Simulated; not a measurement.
**BaAlSiH: properties at the relaxed cell**

The task here is to estimate one member of a computed series from the others.

Computed with an electronic-structure code (DFT PBE, scalar-relativistic, plane waves, PAW, unless a step's input says otherwise).

**The starting structure**

The structure is trigonal, space group P3m1 (No. 156). Conventional cell: a = 4.331 Å, b = 4.331 Å, c = 5.211 Å, α = 90.00°, β = 90.00°, γ = 120.00°. Ba (site symmetry 3m) has 3 H at 2.59 Å as nearest neighbours. Around Al (site symmetry 3m) lie 1 H at 1.74 Å. Around Si (site symmetry 3m) lie 3 Al at 2.53 Å. H (site symmetry 3m) has 1 Al at 1.74 Å as nearest neighbours.

Coordinates:

```
CELL_PARAMETERS angstrom
4.33077 0.00000 0.00000
-2.16539 3.75056 0.00000
0.00000 0.00000 5.21052
ATOMIC_POSITIONS crystal
Ba 0.00000 0.00000 0.00214
Al 0.66667 0.33333 0.46553
Si 0.33333 0.66667 0.54411
H 0.66667 0.33333 0.13111
```

It goes back to an entry of the Materials Project, which need not be the stable form.

This cell was relaxed beforehand with the same method: volume 21.16 Å³/atom, gap on the mesh 0.78 eV.

The first run:

input.yaml reads:

```yaml
crystal:
  lattice:
    - [4.3307709203, 0.0, 0.0]
    - [-2.1653854601, 3.7505576349, 0.0]
    - [0.0, 0.0, 5.2105152337]
  atoms:
    - { symbol: Ba, position: [0.0, 0.0, 0.0021449636] }
    - { symbol: Al, position: [0.6666666667, 0.3333333333, 0.4655345696] }
    - { symbol: Si, position: [0.3333333333, 0.6666666667, 0.544113406] }
    - { symbol: H, position: [0.6666666667, 0.3333333333, 0.1311080608] }
basis:
  ecutwfc: 500
kpoints:
  mp_grid: { grid: [6, 6, 6] }
  band_path:
    path:
      - [[0.0, 0.0, 0.0], [0.5, 0.0, 0.0], [0.33333333, 0.33333333, 0.0], [0.0, 0.0, 0.0], [0.0, 0.0, 0.5], [0.5, 0.0, 0.5], [0.33333333, 0.33333333, 0.5], [0.0, 0.0, 0.5]]
      - [[0.5, 0.0, 0.5], [0.5, 0.0, 0.0]]
      - [[0.33333333, 0.33333333, 0.5], [0.33333333, 0.33333333, 0.0]]
    npoints: 14
hamiltonian:
  xc: r2scan
scf:
  occupations: { method: gaussian, width: 0.02 }
  n_extra_bands: 10
output:
  forces: true
  stress: true
  eigenvalues: true
  populations: true
  dos: { projected: true, de: 0.02, nscf_kmesh: { grid: [9, 9, 9] } }
  bader: true
  write_density: true
  write_potential: true
  elf: true
  volumetric_format: npy
```

The run is started by

```bash
$ dft run input.yaml --threads 1 --pin off --max-ram 2560MiB --backend cpu --events-out ev --progress --plain --runs-dir out
```

Among the steps run: Level of theory: r2SCAN; Band edges anywhere in the zone (r2SCAN); Levels beside the edges (r2SCAN); Level of theory: PBE with spin-orbit coupling; Seeking the band edges over the whole zone (PBE with spin-orbit coupling); Eigenvalues a small step from each edge (PBE with spin-orbit coupling); The same geometry with PBEsol.

One table of the session follows, with a row left open; its other results are not shown here.

| level | gap (eV) | pressure (GPa) |
| --- | --- | --- |
| PBE | 0.74 | 0.0 |
| r2SCAN | 0.95 | -0.1 |
| PBE with spin-orbit coupling | 0.74 | 0.0 |
| PBEsol | ? | ? |

**Question.** Estimate the row for PBEsol.

As computed: gap (eV): 0.68; pressure (GPa): -1.8. In the column «gap (eV)» it is the lowest.

All at the geometry relaxed with the first.

Timing: 8 of the runs behind this (inputs of 4 atoms) took 9 to 82 s of wall time each (median 39 s), on one thread of Arm Neoverse V1 or Intel Xeon Platinum 8375C (Ice Lake). Among them: PBE single point with spin-orbit coupling, 34 s; PBE cell relaxation, 44 s; PBEsol single point, 59 s; r2SCAN single point, 82 s. Each time covers all that its run computed. The hosts were shared, and the program was a development build.
